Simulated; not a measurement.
# How much does the functional matter for the cell of NaIn?

The starting cell is an entry of the Crystallography Open Database (1933):

```
CELL_PARAMETERS angstrom
0.00000 3.65600 3.65600
3.65600 0.00000 3.65600
3.65600 3.65600 0.00000
ATOMIC_POSITIONS crystal
Na 0.00000 0.00000 0.00000
Na 0.25000 0.25000 0.25000
In 0.50000 0.50000 0.50000
In 0.75000 0.75000 0.75000
```

Atoms and cell were relaxed at zero pressure with plane-wave PAW DFT (one set of PAW datasets, made under PBE, for all functionals; 420 eV; 8×8×8 Γ-centred mesh, fermi-dirac occupations of width 0.100 eV; no spin polarisation, no spin-orbit coupling, no dispersion correction), keeping the symmetry (Fd-3m, No. 227).

Problem. How do the functionals compare with each other and with the entry?

Solution. The relaxed conventional cells:

```csv
functional,a (Å),volume (Å³/atom),formation energy (eV/atom)
LDA,7.169,23.03,-0.196
PBEsol,7.316,24.47,-0.157
PBE,7.473,26.08,-0.156
the entry,7.312,24.43,–
```

LDA gives the smallest volume and PBE the largest, 13.2 % more, the usual order, since LDA overbinds and PBE's gradient terms loosen the lattice. Against the entry's volume: LDA -5.7 %, PBEsol +0.2 %, PBE +6.7 %. No verdict is drawn from this: the entry is old or was flagged in a check, so the entry may be off as well as the functionals. The formation energies span 0.04 eV an atom, lowest under LDA.

Caveats: each relaxation keeps the start's symmetry, so a distorted cell may lie lower; computed cells are at 0 K with fixed nuclei, while the entry holds thermal expansion, often some tenths of a per cent in volume and more in soft crystals; an old entry, and the compound itself may be in doubt; formation energies are at zero smearing against the elements' usual phases under the same functional, gases as free molecules, uncorrected.

Cost: 4 timed runs behind this (inputs of 4 atoms) took 6.3 to 14 s of wall time each, on 2 threads of Arm Neoverse V2. Launch command: `dft run input.yaml --threads 2 --pin off --max-ram 5632MiB --backend cpu --events-out ev --progress --plain --runs-dir out`. The hosts were shared, and the program was a development build.
